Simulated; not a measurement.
Wanted: the native input for a run.

| Item | Value |
| --- | --- |
| Task | relaxation of cell and atoms |
| Functional | r2SCAN |
| Potentials or basis | built-in PAW |
| Cutoff | 500 eV (not typed: the program's choice for these potentials) |
| k mesh | 6 × 6 × 6 |
| Occupations | fermi-dirac, width 0.05 eV |
| Spin | no spin polarisation |

Crystal: BaPbO3.

```xyz
5
Lattice="4.3622 0.0000 0.0000 0.0000 4.3622 0.0000 0.0000 0.0000 4.3622" Properties=species:S:1:pos:R:3 pbc="T T T"
Pb    0.0000    0.0000    0.0000
Ba    2.1811    2.1811    2.1811
O     2.1811    0.0000    0.0000
O     0.0000    0.0000    2.1811
O     0.0000    2.1811    0.0000
```

The cell comes from a database or a generator and needn't be the stable form of this composition.

The input as run:

input.yaml

```yaml
crystal:
  lattice:
    - [4.362221, 0.0, 0.0]
    - [0.0, 4.362221, 0.0]
    - [0.0, 0.0, 4.362221]
  atoms:
    - { symbol: Pb, position: [0.0, 0.0, 0.0] }
    - { symbol: Ba, position: [0.5, 0.5, 0.5] }
    - { symbol: O, position: [0.5, 0.0, 0.0] }
    - { symbol: O, position: [0.0, 0.0, 0.5] }
    - { symbol: O, position: [0.0, 0.5, 0.0] }
hamiltonian:
  xc: r2scan
  pseudopotentials: { kind: paw }
kpoints:
  mp_grid: { grid: [6, 6, 6] }
scf:
  occupations: { method: fermi_dirac, width: 0.05 }
output:
  forces: true
  stress: true
  eigenvalues: true
relax:
  f_tol: 0.01
  max_steps: 40
  cell: { stress_tol: 0.05 }
```

Potentials or basis: built-in PAW.

The run is started by

```sh
$ dft run input.yaml --threads 2 --pin off --max-ram 5632MiB --backend cpu --events-out ev --progress --plain --runs-dir out
```

Results of the run:

```yaml
Relaxed_volume: 15.80 Å³/atom
Relaxed_cell: a = 4.291 Å, b = 4.291 Å, c = 4.291 Å, α = 90.00°, β = 90.00°, γ = 90.00°
Space_group_after_relaxing_to_0.05_Å: Pm-3m (No. 221)
Energy_gained_by_relaxing: 13.7 meV/atom
Ionic_steps: 5
Pressure_after_relaxing: 0.0 GPa
Band_gap_on_the_k_mesh: none (metal or under the smearing width)
```

Caveat: the plane-wave basis is chosen anew once the cell has moved, so the energies of steps on either side of that aren't comparable; the PAW data sets come from PBE, with cores solved anew for the run's functional, which leaves a small shift of forces and pressure.

Run time: 32 s on 2 threads of Intel(R) Xeon(R) Processor @ 2.50GHz (Skylake/Cascade Lake) (shared host), peak memory 0.57 GiB.
